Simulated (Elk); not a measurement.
**BeSe in Elk: the effect of functional**

BeSe:

```xyz
2
Lattice="0.0000 2.5350 2.5350 2.5350 0.0000 2.5350 2.5350 2.5350 0.0000" Properties=species:S:1:pos:R:3 pbc="T T T"
Se    3.8025    3.8025    3.8025
Be    0.0000    0.0000    0.0000
```

Alike in all runs:

| Quantity | Value |
| --- | --- |
| Program | Elk 11.2.3 (patched build) |
| Task | band structure |
| Potentials or basis | APW+lo |
| rgkmax | 8 |
| k mesh | 9 × 9 × 9 |
| Occupations | fermi-dirac, width 0.05 eV |
| Spin | no spin polarisation |

```csv
functional,gap on the mesh (eV)
PBEsol,2.48
LDA,2.47
TB-mBJ,?
```

**Question.** What does the run with functional TB-mBJ give?

**Answer.** gap on the mesh 3.52 eV.

Caveats: some core charge leaks from the spheres; the mesh misses the band edges, which the band path finds closer together (some runs); this is a model potential without an energy functional, so only levels have meaning (some runs).

Wall-clock times with 2 atoms in the input: PBEsol band structure, 32 s; LDA band structure, 34 s; TB-mBJ band structure, 2 min. They ran on 4 threads of Intel Xeon at 2.5 GHz (Skylake/Cascade Lake). Each time covers all that its run computed. The hosts were shared with other jobs, which can slow a run.
